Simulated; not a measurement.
## Structure optimisation: lutetium, hcp

Computed with DFT, revPBE, plane waves (420 eV) with PAW, scalar-relativistic. The PAW files were generated under PBE, with cores re-solved for the functional.

k-point mesh 10×10×6, Fermi-Dirac smearing 0.1 eV, no spin polarisation. Cell and atoms relax.

Starting structure:

```yaml
crystal:
  lattice:
    - [3.5030984446, 0.0, 0.0]
    - [-1.7515492223, 3.033772245, 0.0]
    - [0.0, 0.0, 5.5509]
  atoms:
    - { symbol: Lu, position: [0.3333333333, 0.6666666667, 0.25] }
    - { symbol: Lu, position: [0.6666666667, 0.3333333333, 0.75] }
hamiltonian:
  xc: revpbe
  pseudopotentials:
    kind: paw
    paw:
      Lu: "pseudopotentials/Lu.paw"
basis:
  ecutwfc: 420
  fft_grid_basis: typed
kpoints:
  mp_grid: { grid: [10, 10, 6], shift: [0, 0, 0] }
magnetization:
  spin_polarized: false
scf:
  occupations: { method: fermi_dirac, width: 0.1 }
relax:
  max_steps: 60
  f_tol: 0.01
  cell: {}
```

Task: What cell does the relaxation end in?

Result: P6_3/mmc with a = 3.543 Å, c = 5.552 Å (c/a = 1.567); 30.18 Å³ per atom against 29.50 at the start (2.3 %).

Task: How much energy does the relaxation gain?

Result: 2.8 meV per atom.

Cost: the revPBE relaxation behind this (2 atoms in its input) took 6.6 s of wall time on 4 threads (processor not recorded). The program was a development build.
